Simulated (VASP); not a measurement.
# BaLiF3 (Pm-3m) in VASP: evGW0 quasiparticle levels with LDA

Aim: the evGW0 quasiparticle levels of BaLiF3 with LDA.

All numbers are computed with VASP 6.6.1; they aren't measurements. Logs are shortened: lines on timing, memory, paths and dates and some standing lists are left out, and cuts for length are marked.

**1. The structure**

The structure is cubic, space group Pm-3m (No. 221). Conventional cell: a = 3.989 Å, b = 3.989 Å, c = 3.989 Å, α = 90.00°, β = 90.00°, γ = 90.00°. Ba (site symmetry m-3m) is surrounded by 12 F at 2.82 Å. F (site symmetry 4/mmm) has 2 Li at 1.99 Å as nearest neighbours. Li (site symmetry m-3m) is surrounded by 6 F at 1.99 Å.

The cell comes from a database or a generator and needn't be the stable form of this composition.

**2. EvGW0 quasiparticle levels, LDA**

POSCAR reads:

```
BaLiF3
1.0
    3.9885816400      0.0000000000      0.0000000000
    0.0000000000      3.9885816400      0.0000000000
    0.0000000000      0.0000000000      3.9885816400
Ba F Li
1 3 1
Direct
    0.0000000000      0.0000000000      0.0000000000
    0.5000000000      0.0000000000      0.5000000000
    0.5000000000      0.5000000000      0.0000000000
    0.0000000000      0.5000000000      0.5000000000
    0.5000000000      0.5000000000      0.5000000000
```

INCAR.step1 reads:

```
ALGO     = Normal         # electronic algorithm
EDIFF    = 1E-8           # SCF threshold, eV
ENCUT    = 500            # plane-wave cutoff, eV
GGA      = CA             # functional
ISMEAR   = 0              # smearing method
KPAR     = 4            
LASPH    = T              # aspherical terms in the spheres
LCHARG   = F              # write CHGCAR
LREAL    = F              # projectors in reciprocal space
LWAVE    = T              # write WAVECAR
NELM     = 60             # most SCF steps
PREC     = Accurate       # precision mode
SIGMA    = 0.01           # smearing width, eV
```

INCAR.step2 reads:

```
ALGO     = Exact          # electronic algorithm
EDIFF    = 1E-8           # SCF threshold, eV
ENCUT    = 500            # plane-wave cutoff, eV
GGA      = CA             # functional
ISMEAR   = 0              # smearing method
ISTART   = 1            
KPAR     = 4            
LASPH    = T              # aspherical terms in the spheres
LCHARG   = F              # write CHGCAR
LOPTICS  = T              # frequency-dependent dielectric function
LREAL    = F              # projectors in reciprocal space
LWAVE    = T              # write WAVECAR
NBANDS   = 280            # bands
NELM     = 1              # most SCF steps
PREC     = Accurate       # precision mode
SIGMA    = 0.01           # smearing width, eV
```

INCAR.step3 reads:

```
ALGO     = EVGW0          # electronic algorithm
EDIFF    = 1E-8           # SCF threshold, eV
ENCUT    = 500            # plane-wave cutoff, eV
ENCUTGW  = 150            # cutoff of the response function
GGA      = CA             # functional
ISMEAR   = 0              # smearing method
ISTART   = 1            
KPAR     = 4            
LASPH    = T              # aspherical terms in the spheres
LCHARG   = F              # write CHGCAR
LREAL    = F              # projectors in reciprocal space
LWAVE    = F              # write WAVECAR
NBANDS   = 280            # bands
NBANDSGW = 24           
NELMGW   = 4            
NOMEGA   = 50             # frequency points
PREC     = Accurate       # precision mode
PRECFOCK = Fast         
SIGMA    = 0.01           # smearing width, eV
```

KPOINTS reads:

```
k-points
0
Gamma
  4 4 4
```

Potentials or basis: VASP PAW LDA potentials, release 64 (Ba_sv_GW, F_GW, Li_GW).

On the command line:

```
$ cat potpaw_LDA.64/Ba_sv_GW/POTCAR potpaw_LDA.64/F_GW/POTCAR potpaw_LDA.64/Li_GW/POTCAR > POTCAR
$ cp INCAR.step1 INCAR
$ mpirun -np 4 vasp_std > vasp.out
$ cp INCAR.step2 INCAR
$ mpirun -np 4 vasp_std > vasp.out
$ cp INCAR.step3 INCAR
$ mpirun -np 4 vasp_std > vasp.out
```

OUTCAR:

```text
EDIFF = 1E-8
   ENCUT = 500
   ENCUTGW = 150
   GGA = CA
   ISMEAR = 0
   ISTART = 1
   LASPH = T
   LREAL = F
   NELMGW = 4
   PREC = Accurate
   PRECFOCK = Fast

 ion  position               nearest neighbor table
   1  0.000  0.000  0.000-
   2  0.500  0.000  0.500-   5 1.99   5 1.99
   3  0.500  0.500  0.000-   5 1.99   5 1.99
   4  0.000  0.500  0.500-   5 1.99   5 1.99
   5  0.500  0.500  0.500-   2 1.99   3 1.99   4 1.99   3 1.99   2 1.99   4 1.99

  LATTYP: Found a simple cubic cell.
 ALAT       =     3.9885816400

  Lattice vectors:

 A1 = (   3.9885816400,   0.0000000000,   0.0000000000)
 A2 = (   0.0000000000,   3.9885816400,   0.0000000000)
 A3 = (   0.0000000000,   0.0000000000,   3.9885816400)

Analysis of symmetry for initial positions (statically):
=====================================================================
 Subroutine PRICEL returns:
 Original cell was already a primitive cell.

 Routine SETGRP: Setting up the symmetry group for a
 simple cubic supercell.

 Subroutine GETGRP returns: Found 48 space group operations
 (whereof 48 operations were pure point group operations)
 out of a pool of 48 trial point group operations.

The static configuration has the point symmetry O_h .

Analysis of symmetry for dynamics (positions and initial velocities):
=====================================================================
 Subroutine PRICEL returns:
 Original cell was already a primitive cell.

 Routine SETGRP: Setting up the symmetry group for a
 simple cubic supercell.

 Subroutine GETGRP returns: Found 48 space group operations
 (whereof 48 operations were pure point group operations)
 out of a pool of 48 trial point group operations.

The dynamic configuration has the point symmetry O_h .

 Subroutine INISYM returns: Found 48 space group operations
 (whereof 48 operations are pure point group operations),
 and found     1 'primitive' translations

----------------------------------------------------------------------------------------

                                     Primitive cell

  volume of cell :      63.4535

  direct lattice vectors                    reciprocal lattice vectors
     3.988581640  0.000000000  0.000000000     0.250715691  0.000000000  0.000000000
     0.000000000  3.988581640  0.000000000     0.000000000  0.250715691  0.000000000
[... 43 lines left out ...]

 Found     10 irreducible k-points:

 Following reciprocal coordinates:
            Coordinates               Weight
  0.000000  0.000000  0.000000      1.000000
  0.250000  0.000000  0.000000      6.000000
  0.500000  0.000000  0.000000      3.000000
  0.250000  0.250000  0.000000     12.000000
  0.500000  0.250000  0.000000     12.000000
  0.500000  0.500000  0.000000      3.000000
  0.250000  0.250000  0.250000      8.000000
  0.500000  0.250000  0.250000     12.000000
  0.500000  0.500000  0.250000      6.000000
  0.500000  0.500000  0.500000      1.000000
   k-points           NKPTS =     10   k-points in BZ     NKDIM =     64   number of bands    NBANDS=    280
   number of dos      NEDOS =    301   number of ions     NIONS =      5
   total plane-waves  NPLWV =  27000
   dimension x,y,z NGX =    30 NGY =   30 NGZ =   30
   dimension x,y,z NGXF=    60 NGYF=   60 NGZF=   60
   ions per type =               1   3   1
   NGX,Y,Z   is equivalent  to a cutoff of  12.50, 12.50, 12.50 a.u.
   NGXF,Y,Z  is equivalent  to a cutoff of  25.01, 25.01, 25.01 a.u.
 SYSTEM =  unknown system
   PREC   = accura    normal or accurate (medium, high low for compatibility)
   ISTART =      1    job   : 0-new  1-cont  2-samecut
   ICHARG =      0    charge: 1-file 2-atom 10-const
   ISPIN  =      1    spin polarized calculation?
   LNONCOLLINEAR =      F non collinear calculations
   LSORBIT =      F    spin-orbit coupling
   LASPH  =      T    aspherical Exc in radial PAW
   ENCUT  =  500.0 eV  36.75 Ry    6.06 a.u.   7.27  7.27  7.27*2*pi/ulx,y,z
   NELM   =     60;   NELMIN=  2; NELMDL=  0     # of ELM steps
   EDIFF  = 0.1E-07   stopping-criterion for ELM
   LREAL  =      F    real-space projection
   EDIFFG = 0.1E-06   stopping-criterion for IOM
   NSW    =      0    number of steps for IOM
   IBRION =     -1    ionic relax: 0-MD 1-quasi-New 2-CG
   NFREE  =      0    steps in history (QN), initial steepest desc. (CG)
   ISIF   =      0    stress and relaxation
   ISYM   =      3    0-nonsym 1-usesym 2-fastsym
   POTIM  = 0.5000    time-step for ionic-motion
   TEBEG  =    0.0;   TEEND  =   0.0 temperature during run
   PSTRESS=    0.0 pullay stress
   NELECT =      32.0000    total number of electrons
   NUPDOWN=      -1.0000    fix difference up-down
   EMIN   =  10.00;   EMAX   =-10.00  energy-range for DOS
   EFERMI =   0.00;   METHOD = LEGACY
   ISMEAR =     0;   SIGMA  =   0.01  broadening in eV -4-tet -1-fermi 0-gaus
   EFERMI_NEDOS =   21; number of points for ismear=-14 and -15
   IALGO  =     38    algorithm
   IMIX   =      4    mixing-type and parameters
     AMIX     =   0.40;   BMIX     =  1.00
     AMIX_MAG =   1.60;   BMIX_MAG =  1.00
  volume/ion in A,a.u.               =      12.69        85.64
  Fermi-wavevector in a.u.,A,eV,Ry     =   1.303086  2.462475 23.103135  1.698033
  Thomas-Fermi vector in A             =   2.434111
   LORBIT       =      0    0 simple, 1 ext, 2 COOP (PROOUT), +10 PAW based schemes
   GGA     = CA    functional components
   LHFCALC =     T    Hartree Fock is set to
   PRECFOCK=fast      Normal, Fast or Accurate (Low or Medium for compatibility)
   ENCUT4O =  -1.0   cutoff for four orbital integrals eV
   NKREDX  =     1    reduce k-point grid by
   NKREDY  =     1    reduce k-point grid by
   NKREDZ  =     1    reduce k-point grid by
   AEXX    =    1.0000 exact exchange contribution
   HFSCREEN=    0.0000 screening length (either q_TF or 0.3 A-1)
   HFSCREENC=   0.0000 screening length for correlation (either q_TF or 0.3 A-1)
   ENCUTFOCK=  -1.0 apply spherical cutoff to Coloumb kernel
   IVDW    =     0    specifies the selected vdW correction
   LEPSILON=     F    determine dielectric tensor
   LRPA    =     F    only Hartree local field effects (RPA)
   LRPAFORCE           =     F    calculate RPA forces
   ENCUTGW             = 150.0    cutoff for response function in eV
   ENCUTGWSOFT         = 120.0    soft cutoff for Coulomb kernel in GW response function in eV
   ENCUTLF             =  -1.0    cutoff for local field effects
   NELMGW              =     4    number of iterations in solving QP/BSE equation
   NELMHF              =     1    number of iterations in the inner HF iteration
   NKREDLFX            =     1    NKREDLFY  =   1   NKREDLFZ  =   1
 non-spin polarized calculation
 Gauss-broadening in eV      SIGMA  =   0.01
  energy-cutoff  :      500.00
  volume of cell :       63.45
 maximum number of plane-waves:      1640
 NGX is ok and might be reduce to    30
  NGX = 16; NGY = 16; NGZ = 16
   NGX = 15   NGY = 15   NGZ = 15
 maximum number of plane-waves:       280

 QP shifts <psi_nk| G(iteration)W_0 |psi_nk>: iteration 1
 for sc-GW calculations column KS-energies equals QP-energies in previous step
 and V_xc(KS)=  KS-energies - (<T + V_ion + V_H > + <T+V_H+V_ion>^1  + <V_x>^1)

 k-point   1 :       0.0000    0.0000    0.0000
  band No.  KS-energies  QP-energies   sigma(KS)   V_xc(KS)     V^pw_x(r,r')   Z            occupation Imag(sigma)

      1     -22.3820     -23.6825     -17.4777     -15.5363     -25.0989       0.6699       2.0000       1.1114
      2     -18.3035     -21.7709     -26.6616     -21.8861     -35.8032       0.7261       2.0000       0.8308
      3     -17.8921     -21.5235     -27.7259     -22.7249     -37.0402       0.7261       2.0000       0.8017
      4     -17.8921     -21.5235     -27.7259     -22.7249     -37.0402       0.7261       2.0000       0.8017
      5      -7.4159      -9.4643     -16.9899     -14.4310     -19.7117       0.8005       2.0000       0.1329
      6      -7.4159      -9.4643     -16.9899     -14.4310     -19.7117       0.8005       2.0000       0.1329
[... 1114 lines left out ...]
     23      15.1091      15.1105      -9.9044      25.0152      -5.4275       0.8275       0.0000      -0.1279
     24      15.1091      15.1105      -9.9044      25.0152      -5.4275       0.8275       0.0000      -0.1279
```

OUTCAR.step1:

```text
EDIFF = 1E-8
   ENCUT = 500
   GGA = CA
   ISMEAR = 0
[... 447 lines left out ...]
      1.99429      0.00000      1.99429         0.000000      0.000000      0.000000
      1.99429      1.99429      0.00000         0.000000      0.000000      0.000000
      0.00000      1.99429      1.99429         0.000000      0.000000      0.000000
      1.99429      1.99429      1.99429         0.000000      0.000000      0.000000
 -----------------------------------------------------------------------------------
    total drift:                                0.000000      0.000000     -0.000000

  FREE ENERGIE OF THE ION-ELECTRON SYSTEM (eV)
  ---------------------------------------------------
  free  energy   TOTEN  =       -32.2583198127 eV

  energy  without entropy=      -32.2583198127  energy(sigma->0) =      -32.25831981
```

OUTCAR.step2:

```text
EDIFF = 1E-8
   ENCUT = 500
   GGA = CA
   ISMEAR = 0
[... 862 lines left out ...]
  --------------------------------------------------------------------------------------------------------------
     0.00000     2.78378     2.78378     2.78378    -0.00000    -0.00000    -0.00000
     2.03153     2.83322     2.83322     2.83322    -0.00000    -0.00000    -0.00000
     4.06307     3.01117     3.01117     3.01117    -0.00000    -0.00000    -0.00000
     6.09460     3.47676     3.47676     3.47676    -0.00000    -0.00000    -0.00000
     8.12614     4.81991     4.81991     4.81991    -0.00000    -0.00000    -0.00000
    10.15767     2.07460     2.07460     2.07460     0.00000     0.00000     0.00000
[... 92 lines left out ...]
   199.09034     0.98266     0.98266     0.98266     0.00000     0.00000     0.00000
   201.12187     0.98304     0.98304     0.98304     0.00000     0.00000     0.00000
```

Wall time 14 min (4 MPI ranks of Intel Xeon Platinum 8559C (Emerald Rapids), shared host); peak memory 0.89 GiB.

What came out:

```
Band gap on the k mesh, mean-field level : 6.55 eV, direct
Quasiparticle gap                        : 10.59 eV
Least direct quasiparticle gap           : 10.59 eV
```

Quasiparticle gap after each update of the energies (eV): 9.93, 10.48, 10.57, 10.59

Caveat: bands, screening cutoff and mesh are small and nothing is extrapolated, so the quasiparticle values aren't converged; spin-orbit coupling is left out, which moves the levels of the heavy elements.
